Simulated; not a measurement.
## NbPd3 (I4/mmm): electronic heat capacity and spin susceptibility from the density of states

Level of theory: DFT PBEsol, scalar-relativistic, plane waves, PAW.

Plane waves to 420 eV, a k mesh through Γ of 16×16×16 on the computed 4-atom cell and Gaussian smearing (0.10 eV); no spin polarisation.

Relaxed cell: I4/mmm, a = 3.877 Å, b = 3.877 Å, c = 7.966 Å, α = 90.00°, β = 90.00°, γ = 90.00°, 4 atoms in the primitive cell. Whether it is the stable form of this composition wasn't checked.

The density of states at the Fermi level is 1.836 states/eV in the cell of 4 atoms (1 formula unit; both spins, tetrahedra on a 24×24×24 mesh). Averaged over bins of 0.1 eV the density runs from 1.6 to 2.1 states/eV within 0.2 eV of the Fermi level, so the figure hangs on the exact place of that level.

Question: What Sommerfeld coefficient and Pauli susceptibility does this give?

Answer: Per formula unit N(E_F) = 1.836 states/eV. γ = (π²/3) k_B² N(E_F) N_A = 2.357 mJ/(mol K²) per state/eV, so γ = 4.3 mJ/(mol K²), a mole of formula units. χ_P = μ_B² N(E_F) N_A = 3.23×10⁻⁵ emu/mol per state/eV gives 5.9×10⁻⁵ emu/mol. This is the bare band result: a measured γ of the same phase is as a rule larger by a factor 1 + λ from phonons and spin fluctuations, the spin part of χ is larger by the Stoner factor, and a measured χ also holds orbital and core terms. N(E_F) at one energy is sensitive to the mesh where the density of states has sharp peaks.

Cost: a run of the PBEsol single point behind this (4 atoms in its input) took 3.4 min on one thread of Arm Neoverse V1, with a peak memory of 1.6 GiB. Command: `dft run input.yaml --threads 1 --pin off --max-ram 2560MiB --backend cpu --events-out ev --progress --plain --runs-dir out`. The host was shared, so the time is rough. The program was a development build.
